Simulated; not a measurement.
Least gaps of 7 solids at two levels of theory, each on its r2SCAN cell, computed with an electronic-structure code; one solid is withheld. Hybrids mostly run on coarser meshes. The set is drawn from solids with one anion, without Pb, Bi, Tl or Hg, whose band edges agree at both levels. No spin polarisation and no zero-point or thermal motion.

```tsv
solid	HSE06 (eV)	PBE0 (eV)	edges, HSE06
VAg3O4 (I-42m)	2.02	2.75	S₀–Γ (0.27) → Γ
LaInO3 (Pnma)	4.31	5.03	Γ
CaSb2O6 (P-31m)	4.78	5.52	H–K (0.50) → Γ
SrMoO4 (I4_1/a)	5.25	6.02	Γ
KAlMo2O8 (P-3m1)	5.42	6.20	Γ–A (0.06) → Γ
Li2Si2O5 (Ccc2)	7.13	7.89	Y–C₀ (0.89) → Γ
```

Task: Fit a straight line y = a x + b, with x the HSE06 gap and y the PBE0 gap.

Result: n = 6, Σx = 28.910, Σy = 33.410, Σx² = 153.281, Σxy = 175.085. Then a = (nΣxy − ΣxΣy)/(nΣx² − (Σx)²) = 1.009 and b = (Σy − aΣx)/n = +0.708 eV. The standard error of a is 0.006, and the residuals are VAg3O4 0.00, LaInO3 -0.03, CaSb2O6 -0.01, SrMoO4 +0.01, KAlMo2O8 +0.02, Li2Si2O5 -0.01 eV.

Task: CeO2 (Fm-3m) has an HSE06 gap of 3.52 eV. Predict its PBE0 gap.

Result: 1.009 × 3.52 + (0.708) = 4.26 eV; the run gives 4.29 eV. The miss, +0.03 eV, is within the scatter of the fitted rows (largest residual 0.03 eV).

Task: Is the correction a rigid shift, or does it grow with the gap?

Result: The slope, 1.009 ± 0.006, can't be told from one, so these rows are served by a rigid shift of +0.75 eV. The row-by-row corrections run from +0.72 to +0.78 eV.

No spin-orbit coupling is included; it can move band edges with weight on the heavy atoms by tenths of an eV.

Where an edge lies off the special points, it is a point of the mesh or the k point where a search put PBE's edge or least direct gap, reused for the other functionals, whose own edges may lie a little apart.

The meshes of the hybrids are coarse, so their gaps aren't converged to the digits shown.

Run times: 37 timed runs behind this (inputs of 3 to 20 atoms) needed 0.99 s to 5.9 min of wall time each (median 57 s), on 2 to 4 threads of various AMD EPYC and Arm Neoverse processors, plus one NVIDIA H100 GPU for 16 of the runs. Among them: PBE band structure (7 runs), 0.99 to 25 s each on 2 to 4 threads, plus one NVIDIA H100 GPU for 2 of the runs; PBE0 single point (7 runs), 70 s to 5.9 min each on 2 to 4 threads, plus one NVIDIA H100 GPU for 5 of the runs. Each time covers all that its run computed. The hosts were shared, so the times are rough. The program was a development build.
